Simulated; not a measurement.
# ScBO₃: pressure against volume

ScBO₃, R-3c, a = 4.793 Å, c = 15.463 Å. The structure is a COD entry; whether it is the stable form wasn't checked. The program: PBE, PAW, 420 eV, Γ-centred 6×6×6 mesh on 10 atoms, Gaussian smearing 0.02 eV; no spin polarisation. Shape and atoms are relaxed at each volume; pressure is positive in compression.

| V (Å³/atom) | P (GPa) |
| --- | --- |
| 9.022 | 25.78 |
| 9.330 | 17.77 |
| 9.637 | 10.92 |
| 9.945 | 5.05 |
| 10.253 | 0.02 |
| 10.560 | ? |
| 10.868 | -7.93 |
| 11.278 | -11.91 |

**Question.** Take V0 = 10.253 Å³/atom, count pressures from its P0 = 0.02 GPa, fit the third-order Birch–Murnaghan form to the other rows, and predict the missing pressure.

**Answer.** With the Eulerian strain f = ½[(V0/V)^(2/3) − 1] and y = (P − P0)/[3f(1 + 2f)^(5/2)], the form is the line y = B0 + 1.5 B0 (B0′ − 4) f. Rows (f, y): 0.04451, 155.9; 0.03245, 155.8; 0.02109, 155.4; 0.01027, 155.2; -0.01905, 153.3; -0.03077, 151.5. Means f = 0.009750, y = 154.52; Σ(Δf)² = 0.004324, ΣΔfΔy = 0.2449; the slope is their ratio. y = 154.0 + 56.63 f GPa, so B0 = 154.0 GPa and B0′ = 4 + 2 × (56.63)/(3 × 154.0) = 4.25. At V = 10.560, f = -0.00974, y = 153.45 and P = -4.25 GPa. The run gave -4.28 GPa, so the fit is 0.03 GPa too high, within the rms miss on the fitted rows (0.05 GPa).

Cost: 8 runs of about 5.7 core-minutes in all, on Arm Neoverse V2 (shared hosts).